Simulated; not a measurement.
Computed with DFT, PBE, PAW with the program's default frozen-core files, scalar-relativistic.

Fixed geometries (conventional cell, sites, source; prototypes and MP cells may be hypothetical) and settings:

MgI2: P-3m1, a = 4.15 Å, b = 4.15 Å, c = 6.86 Å, α = 90.00°, β = 90.00°, γ = 120.00°; Mg 1a (0.000 0.000 0.000), I 2d (0.333 0.667 0.758); COD 2013551, measured; 7×7×4 k mesh, smearing 0.03 eV, no spin
ThMg2: Fd-3m, a = 8.57 Å, b = 8.57 Å, c = 8.57 Å, α = 90.00°, β = 90.00°, γ = 90.00°; Mg 16d (0.125 0.625 0.125), Th 8a (0.500 0.000 0.500); COD 2310956, reported; 6×6×6 k mesh, smearing 0.05 eV, no spin
MgBr2: P-3m1, a = 3.81 Å, b = 3.81 Å, c = 6.26 Å, α = 90.00°, β = 90.00°, γ = 120.00°; Mg 1a (0.000 0.000 0.000), Br 2d (0.333 0.667 0.250); COD 9009107, reported, may be off; 9×9×5 k mesh, smearing 0.02 eV, no spin
MgF2: P-3m1, a = 3.11 Å, b = 3.11 Å, c = 5.15 Å, α = 90.00°, β = 90.00°, γ = 120.00°; Mg 1a (0.000 0.000 0.000), F 2d (0.333 0.667 0.183); CdI2 type, relaxed by us; 13×13×7 k mesh, smearing 0.05 eV, no spin
LaMg2: Fd-3m, a = 8.79 Å, b = 8.79 Å, c = 8.79 Å, α = 90.00°, β = 90.00°, γ = 90.00°; La 8a (0.500 0.000 0.500), Mg 16d (0.125 0.625 0.125); COD 1538204, reported; 6×6×6 k mesh, smearing 0.05 eV, no spin

Semilocal functionals give too small gaps and can close them; gaps under 0.4 eV may also close off the mesh.

Spin–orbit coupling is left out, though it moves levels of the heavy atoms by tenths of an eV or more.

The table gives the Bader charge on Mg.

```
     compound   charge      gap
 MgI2 (P-3m1)  +1.62 e  3.54 eV
ThMg2 (Fd-3m)  +0.12 e     none
MgBr2 (P-3m1)  +1.67 e  4.27 eV
 MgF2 (P-3m1)  +1.77 e  6.89 eV
LaMg2 (Fd-3m)  -0.31 e     none
```

Cost: 5 timed runs behind this (inputs of 3 to 6 atoms) needed 16 to 28 s of wall time each (median 18 s), on 1 to 2 threads of Arm Neoverse V1 (where recorded). Launch command of the longest: `dft run input.yaml --threads 1 --pin off --max-ram 3072MiB --backend cpu --events-out ev --progress --plain --runs-dir out`. Some hosts were shared, and the program was a development build.
